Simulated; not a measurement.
# NaBi (P4/mmm): further runs

One crystal, NaBi, is run at these levels: HF; tasks: single point, equation of state.

Everything below comes from runs of the program. Logs are shortened: lines on timing, memory, paths and dates and some standing lists are left out, and cuts for length are marked.

## (1) Starting point

It takes space group P4/mmm (No. 123, tetragonal). Conventional cell: a = 3.405 Å, b = 3.405 Å, c = 4.867 Å, α = 90.00°, β = 90.00°, γ = 90.00°. Around Bi (site symmetry 4/mmm) lie 4 Bi at 3.41 Å and 8 Na at 3.42 Å. Around Na (site symmetry 4/mmm) lie 4 Na at 3.41 Å and 8 Bi at 3.42 Å.

The cell is a database's computed one.

## (2) Single point, HF, 26.53 Å³/atom (volume scaled by 0.94)

Input file input.yaml:

```yaml
crystal:
  lattice:
    - [3.3356901635, 0.0, 0.0]
    - [0.0, 3.3356901635, 0.0]
    - [0.0, 0.0, 4.7677813813]
  atoms:
    - { symbol: Bi, position: [0.0, 0.0, 0.0] }
    - { symbol: Na, position: [0.5, 0.5, 0.5] }
hamiltonian:
  xc: hf
  pseudopotentials: { kind: paw }
kpoints:
  mp_grid: { grid: [4, 4, 3] }
scf:
  occupations: { method: fermi_dirac, width: 0.05 }
output:
  forces: true
  stress: true
  eigenvalues: true
```

Potentials or basis: built-in PAW.

Launch:

```console
$ dft run input.yaml --threads 2 --pin off --max-ram 5632MiB --backend cpu --events-out ev --progress --plain --runs-dir out
```

The log of the run:

```text
Warning: output.stress: scf.convergence.dr2_threshold = 1e-7 eV (the SCF's general default) is looser than the 2e-10 eV advised for a printed stress (1e-10 eV for each atom of the cell: 2). What an SCF threshold leaves in a stress goes as its square root, and in the free energy as the threshold itself, and one threshold admits the most on a small cell: of the crystals measured, under no hybrid functional and no lock of the moments, on runs that ended without the residual-converged pass, on stresses that held no estimate of that error, the worst erred by over 100 MPa in a component at 1e-7 eV an atom and by under 5 at 1e-10. Set scf.convergence.dr2_threshold to 2e-10 eV or tighter. The threshold is an SCF's pass mark: one that does not reach it within its budget of iterations ends unconverged, or closes short of it on a stop that the run arms, and scf.convergence.dr2_threshold's page says what that costs each kind of run
Warning: output.stress: scf.exx.energy_threshold = 1e-6 eV is looser than the 2e-8 eV advised for a stress under a hybrid functional (1e-8 eV for each atom of the cell: 2). Every SCF of the exchange loop can meet its threshold on dr2 while the loop round them stops early: no threshold on dr2 bounds what that leaves in the stress. Set scf.exx.energy_threshold to 2e-8 eV or tighter. The threshold is the loop's pass mark: a loop that does not reach it within its budget of cycles ends unconverged, and scf.exx.energy_threshold's page has the law
Warning: RAYON_NUM_THREADS=2 ignored (pool sized by the plan → 2); use --threads N
Engine: dft, aarch64-unknown-linux-gnu
Pseudopotentials: kind: paw
Pseudopotential: Bi, paw, valence charge 15, recommended cutoff 420 eV (normal), Bi.paw
Pseudopotential: Na, paw, valence charge 9, recommended cutoff 420 eV (normal), Na.paw
Functional definition: HF
  exchange = exact_x
  correlation = 0
Crystal: 2 atoms, lattice volume = 53.050 Å³
Basis set: ecut = 420 eV, 1055 PW (Γ)
Bands: 16, of which v1, the nominal top of the filled ones, is band 12 counted from 1 (11 counted from 0)
Symmetry: 16 space group operations
Space group: P4/mmm (ITA 123), of the structure as read, at distance tolerance 3.8e-5 Å
k-points: 12 of 48
Non-local potential: Bi, projectors of the file, l = 0: 2, l = 1: 2, l = 2: 2, l = 3: 2
Non-local potential: Na, projectors of the file, l = 0: 3, l = 1: 2, l = 2: 1
PAW form: soft (Blöchl's): semilocal exchange-correlation on the pseudo side does not see the compensation charge
PAW frozen core: Bi, regenerated for the run's functional, and the local potential with it (the file was generated under x = pbe(κ = 0.804, μ = 0.2195149727645171), c = pbe(β = 0.06672455060314922))
PAW frozen core: Na, regenerated for the run's functional, and the local potential with it (the file was generated under x = pbe(κ = 0.804, μ = 0.2195149727645171), c = pbe(β = 0.06672455060314922))
PAW one-centre angular grid: Bi, 590 points (default); XC on 64 Gauss nodes
PAW one-centre angular grid: Na, 110 points (default); XC on 64 Gauss nodes
Initial density: superposition of atomic densities (neutral atoms: chi_scale 0, normalization atom), corrected by the library's trained network
Initial wavefunctions: pseudopotential atomic-orbital guess
Functional: x = pbe(κ = 0.804, μ = 0.2195149727645171), c = none, warm-up for x = 0 pbe(κ = 0.804, μ = 0.2195149727645171) + 1 exact, c = none
SCF iter   1: F=—  HF=-13732.935467 eV  |F-HF|=—  |Δ(HF+E_count)|=         —  Δρ=9.86e-3  dr2=8.98e-2  ethr=1.77e-3  ⟨swp⟩=11.9  Hψ=910  notcnv=0
preconditioner: auto → none  [insulator: Δε(μ)=0.212 eV  Ē_g=9.537 eV  σ=0.050 eV  W_gap=0.68  n_scr=14 (ndim 8)  ℏωp=12.5 eV  f_vac=0.000  D(μ)=2.02/eV (n_scr^D=14)]
iter 2 solved again at ethr=8.97e-6 eV; its pass at ethr=3.74e-4 eV (dr2=2.15e-3 eV) is discarded
SCF iter   2: F=—  HF=-13732.902506 eV  |F-HF|=—  |Δ(HF+E_count)|=   3.30e-2  Δρ=2.02e-3  dr2=2.11e-3  ethr=8.97e-6  ⟨swp⟩=3.5  Hψ=929  notcnv=0  defer=1
preconditioner: auto → Kerker (q_TF=auto, 2.390 Å⁻¹)  [metal: Δε(μ)=0.030 eV  Ē_g=9.467 eV  σ=0.050 eV  W_gap=0.15  n_scr=14 (ndim 8)  ℏωp=12.5 eV  f_vac=0.000  D(μ)=2.50/eV (n_scr^D=20)]
SCF iter   3: F=—  HF=-13732.902804 eV  |F-HF|=—  |Δ(HF+E_count)|=   2.98e-4  Δρ=1.04e-3  dr2=6.56e-4  ethr=8.79e-6  ⟨swp⟩=3.2  Hψ=376  notcnv=0
SCF iter   4: F=—  HF=-13732.903133 eV  |F-HF|=—  |Δ(HF+E_count)|=   3.29e-4  Δρ=2.58e-4  dr2=5.95e-5  ethr=2.73e-6  ⟨swp⟩=3.0  Hψ=400  notcnv=0
SCF iter   5: F=—  HF=-13732.903157 eV  |F-HF|=—  |Δ(HF+E_count)|=   2.33e-5  Δρ=6.92e-5  dr2=2.89e-6  ethr=2.48e-7  ⟨swp⟩=3.2  Hψ=378  notcnv=0
SCF iter   6: F=—  HF=-13732.903160 eV  |F-HF|=—  |Δ(HF+E_count)|=   3.25e-6  Δρ=4.41e-5  dr2=8.23e-7  ethr=1.20e-8  ⟨swp⟩=4.0  Hψ=495  notcnv=0
SCF iter   7: F=—  HF=-13732.903160 eV  |F-HF|=—  |Δ(HF+E_count)|=   1.03e-7  Δρ=8.78e-6  dr2=3.07e-8  ethr=3.43e-9  ⟨swp⟩=3.2  Hψ=422  notcnv=0
SCF iter   8: F=—  HF=-13732.903160 eV  |F-HF|=—  |Δ(HF+E_count)|=   1.82e-8  Δρ=2.21e-6  dr2=2.77e-9  ethr=1.28e-10  ⟨swp⟩=3.2  Hψ=473  notcnv=0
SCF iter   9: F=-13732.903160 eV  HF=-13732.903160 eV  |F-HF|=2.55e-11  |Δ(HF+E_count)|=   2.45e-9  Δρ=8.92e-7  dr2=3.25e-10  ethr=1.15e-11  ⟨swp⟩=3.2  Hψ=382  notcnv=0
SCF 1 converged in 9 iterations: F = -13732.903160 eV  dr2 = 3.25e-10
Initial density: handed on by an earlier stage of this run
Initial wavefunctions: those handed on with the density
[... 32 lines left out ...]
SCF 4 stopped early in 4 iterations: F = -13736.829945 eV  dr2 = 2.42e-4
hybrid outer 3: dexx = +3.563e-3 eV, tail = 2.76e-3 eV, Δε = 5.31e-1 eV (about 1.33e-1 eV left of the loop's levels)
Frozen-core exchange: fock
SCF iter   1: F=—  HF=-13736.830178 eV  |F-HF|=—  |Δ(HF+E_count)|=         —  Δρ=1.53e-4  dr2=8.17e-5  ethr=1.13e-5  ⟨swp⟩=3.8  Hψ=412  notcnv=0
preconditioner: auto → none  [insulator: Δε(μ)=1.612 eV  Ē_g=12.536 eV  σ=0.050 eV  W_gap=0.63  n_scr=14 (ndim 8)  ℏωp=10.2 eV  f_vac=0.000  D(μ)=1.56/eV (n_scr^D=14)]
SCF iter   2: F=—  HF=-13736.830173 eV  |F-HF|=—  |Δ(HF+E_count)|=   5.36e-6  Δρ=4.48e-5  dr2=6.71e-5  ethr=5.13e-8  ⟨swp⟩=4.0  Hψ=421  notcnv=0
SCF iter   3: F=—  HF=-13736.830173 eV  |F-HF|=—  |Δ(HF+E_count)|=   1.77e-8  Δρ=3.15e-5  dr2=6.68e-5  ethr=2.34e-9  ⟨swp⟩=4.0  Hψ=511  notcnv=0
SCF iter   4: F=—  HF=-13736.830173 eV  |F-HF|=—  |Δ(HF+E_count)|=   1.73e-7  Δρ=1.26e-5  dr2=6.65e-5  ethr=1.24e-9  ⟨swp⟩=3.0  Hψ=413  notcnv=0
SCF iter   5: F=—  HF=-13736.830531 eV  |F-HF|=—  |Δ(HF+E_count)|=   3.58e-4  Δρ=8.21e-5  dr2=1.03e-5  ethr=1.92e-10  ⟨swp⟩=6.1  Hψ=808  notcnv=0
SCF iter   6: F=—  HF=-13736.830529 eV  |F-HF|=—  |Δ(HF+E_count)|=   1.77e-6  Δρ=5.39e-6  dr2=7.21e-6  ethr=1.92e-10  ⟨swp⟩=4.4  Hψ=625  notcnv=0
SCF iter   7: F=—  HF=-13736.830549 eV  |F-HF|=—  |Δ(HF+E_count)|=   2.02e-5  Δρ=3.30e-5  dr2=1.93e-6  ethr=3.48e-11  ⟨swp⟩=6.1  Hψ=814  notcnv=0
SCF iter   8: F=—  HF=-13736.830549 eV  |F-HF|=—  |Δ(HF+E_count)|=   3.42e-7  Δρ=3.15e-6  dr2=1.35e-6  ethr=3.48e-11  ⟨swp⟩=4.3  Hψ=598  notcnv=0
SCF iter   9: F=—  HF=-13736.830549 eV  |F-HF|=—  |Δ(HF+E_count)|=   2.66e-9  Δρ=2.53e-7  dr2=1.34e-6  ethr=1.42e-11  ⟨swp⟩=3.0  Hψ=375  notcnv=0
Mixer restart at iter 9: flushing history
SCF iter  10: F=—  HF=-13736.830552 eV  |F-HF|=—  |Δ(HF+E_count)|=   3.54e-6  Δρ=1.38e-5  dr2=3.87e-7  ethr=1.00e-12  ⟨swp⟩=6.3  Hψ=749  notcnv=0
SCF iter  11: F=—  HF=-13736.830553 eV  |F-HF|=—  |Δ(HF+E_count)|=   6.45e-7  Δρ=6.01e-6  dr2=9.52e-8  ethr=1.00e-12  ⟨swp⟩=5.8  Hψ=689  notcnv=0
SCF iter  12: F=-13736.830553 eV  HF=-13736.830553 eV  |F-HF|=5.46e-11  |Δ(HF+E_count)|=   1.50e-7  Δρ=3.71e-7  dr2=3.87e-10  ethr=1.00e-12  ⟨swp⟩=5.8  Hψ=664  notcnv=0
SCF 5 converged in 12 iterations: F = -13736.830553 eV  dr2 = 3.87e-10
  Residual-converged pass: ⟨swp⟩=2.0  Hψ=260  notcnv=0  max |occ|·‖R‖ = 2.3e-6 eV (tolerance 2.4e-6 eV)  dr2=3.87e-10  dr2_onsite=1.74e-11  max |Δocc| = 1.7e-21
hybrid outer 4: dexx = +1.639e-4 eV, tail = 6.82e-6 eV, Δε = 1.74e-2 eV (about 3.73e-3 eV left of the loop's levels)
Frozen-core exchange: fock
SCF iter   1: F=—  HF=-13736.830559 eV  |F-HF|=—  |Δ(HF+E_count)|=         —  Δρ=6.69e-6  dr2=4.48e-8  ethr=1.59e-8  ⟨swp⟩=5.7  Hψ=470  notcnv=0
preconditioner: auto → none  [insulator: Δε(μ)=1.613 eV  Ē_g=12.537 eV  σ=0.050 eV  W_gap=0.63  n_scr=14 (ndim 8)  ℏωp=10.2 eV  f_vac=0.000  D(μ)=1.56/eV (n_scr^D=14)]
SCF iter   2: F=—  HF=-13736.830559 eV  |F-HF|=—  |Δ(HF+E_count)|=   7.87e-8  Δρ=4.20e-6  dr2=1.42e-8  ethr=5.80e-11  ⟨swp⟩=4.6  Hψ=545  notcnv=0  defer=1
SCF iter   3: F=-13736.830559 eV  HF=-13736.830559 eV  |F-HF|=2.44e-10  |Δ(HF+E_count)|=   8.23e-9  Δρ=6.14e-7  dr2=3.75e-10  ethr=3.21e-11  ⟨swp⟩=4.5  Hψ=452  notcnv=0  defer=1
SCF 6 converged in 3 iterations: F = -13736.830559 eV  dr2 = 3.75e-10
  Residual-converged pass: ⟨swp⟩=3.0  Hψ=396  notcnv=0  max |occ|·‖R‖ = 2.4e-6 eV (tolerance 2.4e-6 eV)  dr2=3.66e-10  dr2_onsite=2.26e-11  max |Δocc| = 2.4e-20
hybrid outer 5: dexx = +1.739e-7 eV, tail = 3.47e-9 eV, Δε = 5.86e-4 eV (about 6.41e-5 eV left of the loop's levels), ΔF = 9.47e-30 eV/Å (tail 7.49e-30)
hybrid SCF converged: 5 outer / 32 inner (+9 warm-up), last move |dexx| = 1.74e-7 eV, tail = 3.47e-9 eV
Stability not checked: this state was not tested for a lower state beside it, because the functional holds exact exchange (a hybrid, or Hartree-Fock), whose exchange loop this test does not read (fock_operator; see scf.lower_state_search)
Free energy (F): -13736.830559 eV
Frozen-core exchange: fock
Harris-Foulkes:  -13736.830559 eV  (|F-HF|=2.44e-10)
Internal energy: -13736.819533 eV  (E = F + TS)
E sigma→0 (E₀):  -13736.825046 eV
Entropy (-TS):   -0.011026 eV (-5.513 meV/atom)
Fermi energy:    8.953206 eV
--- Per-component energies (eV) ---
  E_band       = -521.298840
  E_kinetic    = 422.947352
  E_local      = -2707.945623  (includes V_loc(G=0)·N_el)
  E_nonlocal   = 668.672514
  E_hartree    = 920.819847
  E_xc         = 0.000000
  E_vxc        = 0.000000  (∫ρ·V_xc dr)
  E_exx        = -351.856444  (= α·E_x^exact, valence–valence)
  E_paw        = -10620.851969  (= ΣΔE_a)
  E_vpaw       = -42.899810  (= ΣTr[D̂ρ^β])
  E_aug_tail   = -0.000511  (compensation charges beyond the density's cutoff)
  E_ewald      = -2069.337991
  E_core_change = 0.733286  (= ΣΔE_core)
  E_smearing   = -0.011026  (= −TS)
  E_closure    = 0.000007  (closes the sum)
  Σ components = -13736.830559   (vs F -13736.830559, Δ=0.00e0)
--- Forces (eV/Å), atoms counted from 1 ---
  atom   1  Bi    -0.00000000    -0.00000000     0.00000000
  atom   2  Na     0.00000000     0.00000000     0.00000000
  max |Σ_I F_I| component: 1.38e-30 eV/Å
--- Stress (GPa, compression-positive) ---
        8.159162       0.000000       0.000000
        0.000000       8.159162       0.000000
        0.000000       0.000000       4.556179
  P = ⅓ Tr σ = 6.9582 GPa (69.582 kbar)
--- Band table (eV; the first three rows and the last of 12) ---
  k-point 0: bands = ["-63.4101", "-28.4409", "-28.4329", "-28.4329", "-23.1858", "-22.9352", "-22.8414", "-22.8167", "-22.8167", "-9.6352", "3.7784", "12.7337", "15.4380", "15.4380", "19.6518", "19.8704"]
  k-point 1: bands = ["-63.4102", "-28.4436", "-28.4332", "-28.4332", "-23.1846", "-22.9288", "-22.8413", "-22.8165", "-22.8165", "-9.3457", "1.2360", "15.6807", "15.6807", "17.4573", "20.1100", "20.6822"]
  k-point 2: bands = ["-63.4088", "-28.4586", "-28.4370", "-28.4308", "-23.1002", "-22.8865", "-22.8737", "-22.8712", "-22.8093", "-8.5067", "5.0030", "5.5362", "13.7568", "16.5973", "20.4895", "20.6060"]
  k-point 11: bands = ["-63.4048", "-28.4754", "-28.4754", "-28.4274", "-23.0531", "-22.9122", "-22.9122", "-22.7567", "-22.7477", "-3.3325", "4.5788", "4.5788", "10.2023", "14.9759", "16.6095", "16.6095"]
```

Run time: 15 s. Hardware: 2 threads of Arm Neoverse V1, shared host; peak memory 0.69 GiB.

Results:

```
Free energy            : -13736.8306 eV
Pressure               : 7.0 GPa
Band gap on the k mesh : none (metal or under the smearing width)
```

Caveat: the k mesh is coarse (spacing up to 0.47 Å⁻¹), so the values aren't converged, least of all with exact exchange; spin-orbit coupling is left out, which moves the levels of the heavy elements; the PAW data sets come from PBE, with cores solved anew for the run's functional, which leaves a small shift of forces and pressure; the thresholds are loose for stress.

## (3) Single point, HF, 27.09 Å³/atom (volume scaled by 0.96)

input.yaml, as its differences from that of step 2:

```diff
@@ -2,5 +2,5 @@
   lattice:
-    - [3.3356901635, 0.0, 0.0]
-    - [0.0, 3.3356901635, 0.0]
-    - [0.0, 0.0, 4.7677813813]
+    - [3.3591817133, 0.0, 0.0]
+    - [0.0, 3.3591817133, 0.0]
+    - [0.0, 0.0, 4.8013584128]
   atoms:
```

Potentials or basis: built-in PAW.

Launch:

```console
$ dft run input.yaml --threads 2 --pin off --max-ram 5632MiB --backend cpu --events-out ev --progress --plain --runs-dir out
```

Run time: 15 s. Hardware: 2 threads of Arm Neoverse V1, shared host; peak memory 0.7 GiB.

It converged, with:

```yaml
Free_energy: -13736.8757 eV
Pressure: 5.9 GPa
Band_gap_on_the_k_mesh: none (metal or under the smearing width)
```

Caveat: the k mesh is coarse (spacing up to 0.47 Å⁻¹), so the values aren't converged, least of all with exact exchange; spin-orbit coupling is left out, which moves the levels of the heavy elements; the PAW data sets come from PBE, with cores solved anew for the run's functional, which leaves a small shift of forces and pressure; the thresholds are loose for stress.

## (4) Single point, HF, 27.65 Å³/atom (volume scaled by 0.98)

input.yaml, as its differences from that of step 3:

```diff
@@ -2,5 +2,5 @@
   lattice:
-    - [3.3591817133, 0.0, 0.0]
-    - [0.0, 3.3591817133, 0.0]
-    - [0.0, 0.0, 4.8013584128]
+    - [3.3823492158, 0.0, 0.0]
+    - [0.0, 3.3823492158, 0.0]
+    - [0.0, 0.0, 4.8344722759]
   atoms:
```

Launch:

```console
$ dft run input.yaml --threads 2 --pin off --max-ram 5632MiB --backend cpu --events-out ev --progress --plain --runs-dir out
```

Wall time 15 s (2 threads of Arm Neoverse V1, shared host); peak memory 0.7 GiB.

It converged, with:

```
Free energy            : -13736.9135 eV
Pressure               : 4.9 GPa
Band gap on the k mesh : none (metal or under the smearing width)
```

Caveat: the k mesh is coarse (spacing up to 0.46 Å⁻¹), so the values aren't converged, least of all with exact exchange; spin-orbit coupling is left out, which moves the levels of the heavy elements; the PAW data sets come from PBE, with cores solved anew for the run's functional, which leaves a small shift of forces and pressure; the thresholds are loose for stress.

## (5) Single point, HF, 28.22 Å³/atom

input.yaml, as its differences from that of step 4:

```diff
@@ -2,5 +2,5 @@
   lattice:
-    - [3.3823492158, 0.0, 0.0]
-    - [0.0, 3.3823492158, 0.0]
-    - [0.0, 0.0, 4.8344722759]
+    - [3.40520362, 0.0, 0.0]
+    - [0.0, 3.40520362, 0.0]
+    - [0.0, 0.0, 4.86713862]
   atoms:
@@ -19 +19,5 @@
   eigenvalues: true
+  write_density: true
+  write_potential: true
+  elf: true
+  volumetric_format: npy
```

Launch:

```console
$ dft run input.yaml --threads 2 --pin off --max-ram 5632MiB --backend cpu --events-out ev --progress --plain --runs-dir out
```

Wall time 15 s (2 threads of Arm Neoverse V1, shared host); peak memory 0.72 GiB.

Results (log left out):

```
Free energy            : -13736.9446 eV
Pressure               : 4.0 GPa
Band gap on the k mesh : none (metal or under the smearing width)
```

Caveat: the k mesh is coarse (spacing up to 0.46 Å⁻¹), so the values aren't converged, least of all with exact exchange; spin-orbit coupling is left out, which moves the levels of the heavy elements; the PAW data sets come from PBE, with cores solved anew for the run's functional, which leaves a small shift of forces and pressure; the thresholds are loose for stress.

## (6) Single point, HF, 28.78 Å³/atom (volume scaled by 1.02)

Input file input.yaml:

```yaml
crystal:
  lattice:
    - [3.4277552946, 0.0, 0.0]
    - [0.0, 3.4277552946, 0.0]
    - [0.0, 0.0, 4.8993722655]
  atoms:
    - { symbol: Bi, position: [0.0, 0.0, 0.0] }
    - { symbol: Na, position: [0.5, 0.5, 0.5] }
hamiltonian:
  xc: hf
  pseudopotentials: { kind: paw }
kpoints:
  mp_grid: { grid: [4, 4, 3] }
scf:
  occupations: { method: fermi_dirac, width: 0.05 }
output:
  forces: true
  stress: true
  eigenvalues: true
```

Potentials or basis: built-in PAW.

Launch:

```console
$ dft run input.yaml --threads 2 --pin off --max-ram 5632MiB --backend cpu --events-out ev --progress --plain --runs-dir out
```

Run time: 15 s. Hardware: 2 threads of Arm Neoverse V1, shared host; peak memory 0.72 GiB.

Results (log left out):

```yaml
Free_energy: -13736.9698 eV
Pressure: 3.2 GPa
Band_gap_on_the_k_mesh: none (metal or under the smearing width)
```

Caveat: the k mesh is coarse (spacing up to 0.46 Å⁻¹), so the values aren't converged, least of all with exact exchange; spin-orbit coupling is left out, which moves the levels of the heavy elements; the PAW data sets come from PBE, with cores solved anew for the run's functional, which leaves a small shift of forces and pressure; the thresholds are loose for stress.

## (7) Single point, HF, 29.35 Å³/atom (volume scaled by 1.04)

input.yaml, as its differences from that of step 6:

```diff
@@ -2,5 +2,5 @@
   lattice:
-    - [3.4277552946, 0.0, 0.0]
-    - [0.0, 3.4277552946, 0.0]
-    - [0.0, 0.0, 4.8993722655]
+    - [3.4500140695, 0.0, 0.0]
+    - [0.0, 3.4500140695, 0.0]
+    - [0.0, 0.0, 4.9311872625]
   atoms:
```

Launch:

```console
$ dft run input.yaml --threads 2 --pin off --max-ram 5632MiB --backend cpu --events-out ev --progress --plain --runs-dir out
```

Wall time 16 s (2 threads of Arm Neoverse V1, shared host); peak memory 0.73 GiB.

Results (log left out):

| Property | Result |
| --- | --- |
| Free energy | -13736.9894 eV |
| Pressure | 2.4 GPa |
| Band gap on the k mesh | none (metal or under the smearing width) |

Caveat: the k mesh is coarse (spacing up to 0.46 Å⁻¹), so the values aren't converged, least of all with exact exchange; spin-orbit coupling is left out, which moves the levels of the heavy elements; the PAW data sets come from PBE, with cores solved anew for the run's functional, which leaves a small shift of forces and pressure; the thresholds are loose for stress.

## (8) Single point, HF, 29.91 Å³/atom (volume scaled by 1.06)

input.yaml, as its differences from that of step 7:

```diff
@@ -2,5 +2,5 @@
   lattice:
-    - [3.4500140695, 0.0, 0.0]
-    - [0.0, 3.4500140695, 0.0]
-    - [0.0, 0.0, 4.9311872625]
+    - [3.4719892739, 0.0, 0.0]
+    - [0.0, 3.4719892739, 0.0]
+    - [0.0, 0.0, 4.9625969455]
   atoms:
```

Launch:

```console
$ dft run input.yaml --threads 2 --pin off --max-ram 5632MiB --backend cpu --events-out ev --progress --plain --runs-dir out
```

It took 16 s on 2 threads of Arm Neoverse V1, shared host; peak memory 0.74 GiB.

The run converged. Its results:

```yaml
Free_energy: -13737.0041 eV
Pressure: 1.7 GPa
Band_gap_on_the_k_mesh: none (metal or under the smearing width)
```

Caveat: the k mesh is coarse (spacing up to 0.45 Å⁻¹), so the values aren't converged, least of all with exact exchange; spin-orbit coupling is left out, which moves the levels of the heavy elements; the PAW data sets come from PBE, with cores solved anew for the run's functional, which leaves a small shift of forces and pressure; the thresholds are loose for stress.

## (9) Equation of state, HF

Potentials or basis: built-in PAW.

This step only gathers the single runs of the series.

Results:

```yaml
Equilibrium_volume: "31.69 Å³/atom (rough: see the caveat)"
Bulk_modulus_at_fixed_shape_and_positions: 27 GPa (rough)
```

Energy against volume, from the lowest point:
```tsv
volume (Å³/atom)	energy (meV/atom)
26.525	86.76
27.090	64.20
27.654	45.30
28.218	29.72
28.783	17.16
29.347	7.34
29.911	0.00
```

Caveat: the k mesh is coarse (spacing up to 0.46 Å⁻¹), so the values aren't converged, least of all with exact exchange; the potentials were made for another functional, which shifts forces and pressure; the minimum lies near or beyond the end of the volumes run; the cell was scaled at fixed shape and fractional positions, which overstates the stiffness of a crystal with free parameters, most of all of layers and chains; spin-orbit coupling is left out, which moves the levels of the heavy elements.
